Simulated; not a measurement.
## Point defect: H interstitial in AlAs

Computed with DFT PBE, scalar-relativistic, plane waves, PAW. Run with 420 eV cutoff, 2×2×2 k-mesh, shifted by half a step, Gaussian smearing of 0.01 eV, collinear spin in charge 0 alone.

Host crystal, relaxed:

```cif
data_structure
_symmetry_space_group_name_H-M 'P 1'
_symmetry_Int_Tables_number 1
_cell_length_a 4.0417
_cell_length_b 4.0417
_cell_length_c 6.6412
_cell_angle_alpha 90.000
_cell_angle_beta 90.000
_cell_angle_gamma 120.000
_cell_volume 93.95
loop_
_atom_site_label
_atom_site_type_symbol
_atom_site_fract_x
_atom_site_fract_y
_atom_site_fract_z
_atom_site_occupancy
Al1 Al 0.33333 0.66667 0.00070 1
Al2 Al 0.66667 0.33333 0.50070 1
As1 As 0.33333 0.66667 0.37530 1
As2 As 0.66667 0.33333 0.87530 1
```

Supercell of 48 atoms, rows in host cell vectors: -2 -2 1; 2 0 1; 0 2 1. Atoms relax at the host's cell, keeping the symmetry that the supercell leaves at the site. The cell is small, so energies carry finite-size errors of tenths of an eV. The host's Kohn–Sham gap is 1.70 eV. Atoms are taken from and returned to the elements' standard states. Charged cells are corrected for image charges with the computed static dielectric tensor (mean 11.5) and aligned with the host's potential at far atoms (alignment terms reach 0.04 eV). No band-filling term is added, and the Fermi level counts from the host's valence band top.

Defect: H interstitial set at (0.000, 0.000, 0.179) of the host cell. In charges +1, 0, -1 some atom moved by up to 1.8 Å, so the relaxed defect can differ in kind from the start. Before relaxation its nearest neighbours are 3 Al at 2.62 Å, 3 As at 2.67 Å, 3 As at 3.08 Å.

```json
{"charge": "+1", "E_f at the valence band top (eV)": "1.77", "over the neutral state (eV)": "-0.12", "moment (μB)": "0.00", "largest move (Å)": "1.82", "atoms near the site": "3 As at 2.28 Å, 3 Al at 2.48 Å"}
{"charge": "0", "E_f at the valence band top (eV)": "1.89", "over the neutral state (eV)": "0.00", "moment (μB)": "1.00", "largest move (Å)": "0.86", "atoms near the site": "3 Al at 2.26 Å, 3 As at 2.67 Å"}
{"charge": "-1", "E_f at the valence band top (eV)": "1.93", "over the neutral state (eV)": "0.04", "moment (μB)": "0.00", "largest move (Å)": "0.56", "atoms near the site": "3 Al at 2.06 Å"}
```

Among the charges computed the stable one is +1 at the valence band top, changing to -1 at 0.08 eV. Other sites of the defect weren't tried.

Run times: 7 of the runs behind this took 1.9 s to 16 min of wall time each (median 35 s), on 1 to 4 threads of AMD EPYC 7R43 (Zen 3) or Arm Neoverse V1 (where recorded). Of these: PBE single point (48 atoms), 35 s on 4 threads; PBE relaxation (3 runs, 49 atoms), 3.5 to 16 min each on 4 threads. Launch command of the longest: `dft run input.yaml --threads 4 --pin off --max-ram 10240MiB --backend cpu --events-out ev --progress --plain --runs-dir out`. Each time covers all that its run computed. Some machines were shared, and the program was a development build.
